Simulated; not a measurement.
CdPd: one atom moved over a plane

The calculation used DFT PBEsol, scalar-relativistic, plane waves, PAW. Settings: plane waves to 420 eV, k-mesh 16×16×14 (Γ-centred), Gaussian smearing 0.15 eV. No spin polarisation. Energies are free energies at this smearing, counted from the undisturbed cell; pressure is positive in compression.

Reference structure (as given, not relaxed at this level; it stands at -1.3 GPa, and it needn't be the usual structure):

```xyz
2
Lattice="3.0276 0.0000 0.0000 0.0000 3.0276 0.0000 0.0000 0.0000 3.6310" Properties=species:S:1:pos:R:3 pbc="T T T"
Cd    0.0000    0.0000    0.0000
Pd    1.5138    1.5138    1.8155
```

Atom 1 (Cd) is moved by p along (0.707, 0.707, 0.000) and q along (0.000, 0.000, 1.000) (Å), all else fixed. Points are written (p, q).

p was sampled at -0.300, -0.150, 0.000, 0.150, 0.300 and q at -0.300, -0.150, 0.000, 0.150, 0.300.

Q: Where on the computed points is the energy highest, and how high?

A: At (-0.300, -0.300), (-0.300, 0.300), (0.300, -0.300), (0.300, 0.300): 0.62 eV/cell.

Q: Away from (0, 0), which computed point is lowest?

A: (-0.150, 0.000), (0.150, 0.000): 0.05 eV/cell.

The map, in eV/cell:

```csv
p \ q,-0.300,-0.150,0.000,0.150,0.300
-0.300,0.62,0.31,0.21,0.31,0.62
-0.150,0.38,0.13,0.05,0.13,0.38
0.000,0.30,0.07,0.00,0.07,0.30
0.150,0.38,0.13,0.05,0.13,0.38
0.300,0.62,0.31,0.21,0.31,0.62
```

Run times: 9 of the runs behind this (PBEsol single point; inputs of 2 atoms) took 15 to 96 s of wall time each (median 56 s), on one thread of Arm Neoverse V1. Launch command: `dft run input.yaml --threads 1 --pin off --max-ram 2560MiB --backend cpu --events-out ev --progress --plain --runs-dir out`. The hosts were shared, and the program was a development build.
